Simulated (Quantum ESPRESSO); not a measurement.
**TiMo under changes of volume**

One of the cells (15.989 Å³/atom); the others are scaled copies at fixed shape and fractional positions:

```
Mo Ti
1.0
     1.59357   -2.36042    0.00000
     1.59357    2.36042    0.00000
     0.00000    0.00000    4.25072
Mo Ti
1 1
Direct
  0.00000 0.00000 0.00000
  0.50000 0.50000 0.50000
```

The cell comes from a database or a generator and needn't be the stable form of this composition.

| Quantity | Value |
| --- | --- |
| Program | Quantum ESPRESSO 7.5 |
| Functional | PBEsol |
| Potentials or basis | GBRV 1.5 PBEsol |
| Cutoff | 612 eV |
| Density cutoff | 4898 eV |
| k mesh | 10 × 10 × 6 |
| Occupations | fermi-dirac, width 0.05 eV |
| Spin | no spin polarisation |

```csv
volume (Å³/atom),energy over the lowest point (meV/atom),pressure (GPa)
15.030,4.72,4.3
15.350,0.00,0.2
15.669,3.15,-3.6
15.989,13.41,-7.0
16.309,?,?
16.629,52.70,-12.8
16.948,80.56,-15.4
```

Task: What does the run at 16.309 Å³/atom give?

Result: Energy over the lowest point 30.14 meV/atom; pressure -10.1 GPa.

Worked out: A Birch-Murnaghan fit of order 3 (a polynomial in V^(-2/3)) to the other rows has its minimum at 15.38 Å³/atom with B0 = V·E''(V) = 187 GPa and B' = 3.7 at fixed shape and positions, which overstates the stiffness. It gives 30.12 meV/atom at 16.309 Å³/atom, against the run's 30.14, and -dE/dV = -9.9 GPa, against -10.1.

Energies are extrapolated to zero smearing.

Timing: 7 timed runs behind this (PBEsol single point; inputs of 2 atoms) took 23 to 32 s of wall time each (median 27 s), on 2 MPI ranks of Arm Neoverse V2. Launch command: `OMP_NUM_THREADS=1 mpirun -n 2 pw.x -nk 2 -in pw.in > pw.out`. The hosts were shared, so the times are rough.
